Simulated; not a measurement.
All numbers below come from DFT PBE, scalar-relativistic, plane waves, PAW. All cells share a 420 eV cutoff and Γ-centred k meshes spaced at most about 0.3 Å⁻¹ (about 0.25 or finer for metals, 2π included). No spin polarisation.

Temperature and zero-point effects are left out.

Compare these two cells of Ge2Mo, each relaxed at this level.

A. Space group I4/mmm (No. 139), tetragonal, a = 3.337 Å, c = 8.287 Å. Ge has 5 Ge at 2.68–2.78 Å, 5 Mo at 2.71–2.80 Å and 4 Ge at 3.34 Å; Mo has 10 Ge at 2.71–2.80 Å and 4 Mo at 3.34 Å.

B. Space group P4/nmm (No. 129), tetragonal, a = 4.426 Å, c = 5.475 Å. Around Ge lie 1 Ge at 2.51 Å, 4 Mo at 2.59–2.74 Å, 1 Ge at 2.96 Å and 4 Ge at 3.13 Å; Mo is surrounded by 8 Ge at 2.59–2.74 Å and 4 Mo at 3.14 Å.

Question: Which would you expect to be lower, and how large is the difference?

Answer: A is lower, by 208 meV/atom. A has the MoSi2 (C11b) type, space group I4/mmm (No. 139), 15.4 Å³/atom and no gap on its mesh; B has space group P4/nmm (No. 129), 17.9 Å³/atom and no gap. Counting Ge atoms around Mo (those within 1.25 times the shortest such distance or 1.15 times the sum of covalent radii), A has Mo 10 and B has Mo 8. B holds Ge–Ge pairs (shortest 2.51 Å); in A the shortest Ge–Ge distance is 2.68 Å, near bonding range too. The denser one is the lower, and pressure would at first widen the difference. Origin: A, reached from a Materials Project cell; B, invented. The lowest form computed isn't among them: it has space group Pnma (No. 62), 16.0 Å³/atom, is reached from a cell as deposited in COD and lies 21 meV/atom below the best shown.

Cells relaxed within their symmetry can be saddle points. Some candidate types were left out of the draw beforehand, so a known form may be missing.
